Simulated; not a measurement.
## What is wrong with this input? (NiO$_{2}$)

The input below was meant for crystalline NiO$_{2}$, with r2SCAN, plane waves and PAW.

```yaml
crystal:
  lattice:
    - [2.4377, -1.40705, 0.0]
    - [2.4377, 1.40705, 0.0]
    - [-1.60732, 0.0, 4.52531]
  atoms:
    - { symbol: Ni, position: [0.0, 0.0, 0.0] }
    - { symbol: O, position: [0.738, 0.738, 0.231] }
    - { symbol: O, position: [0.262, 0.262, 0.769] }
basis:
  ecutwfc: 500
kpoints:
  mp_grid: { grid: [12, 12, 6] }
hamiltonian:
  xc: r2scan
  hubbard: { sites: [{ species: O, l: f, u_eff: 4.0 }] }
scf:
  occupations: { method: gaussian, width: 0.02 }
output:
  forces: true
  stress: true
  eigenvalues: true
```

Command:

```bash
dft run input.yaml --threads 1 --pin off --max-ram 2560MiB --backend cpu --events-out ev --progress --plain --runs-dir out
```

The program printed:

```text
Error: inconsistent input (hamiltonian.hubbard.sites[].l, hamiltonian.hubbard.sites[].shell): the file of O doesn't list 4f, and it can't be added: PBE doesn't bind the shell 4f of the free atom, whose level lies at +1.15 eV. Type an atom or ion with it (hamiltonian.pseudopotentials.projection_atoms), take another file or name another shell
```

Question: What is the cause?
A. No empty bands beside a smearing
B. Starting moments far too small
C. A Hubbard U on a shell that the atom lacks
D. Too few SCF iterations allowed
E. A smearing that washes the moments out

Answer: C. The term needs an orbital to project on. The cure is the entry removed.

Fix:

```diff
 hamiltonian:
-  hubbard: { sites: [{ species: O, l: f, u_eff: 4.0 }] }
```

With the mended input the run converges and gives a pressure of -18.41 GPa, a largest force of 2.226 eV/Å, a gap on the mesh of 1.15 eV.

Time of the mended run: 43 s on 1 thread of Intel(R) Xeon(R) Processor @ 2.50GHz (Skylake/Cascade Lake), on a shared host, peak memory 0.53 GiB.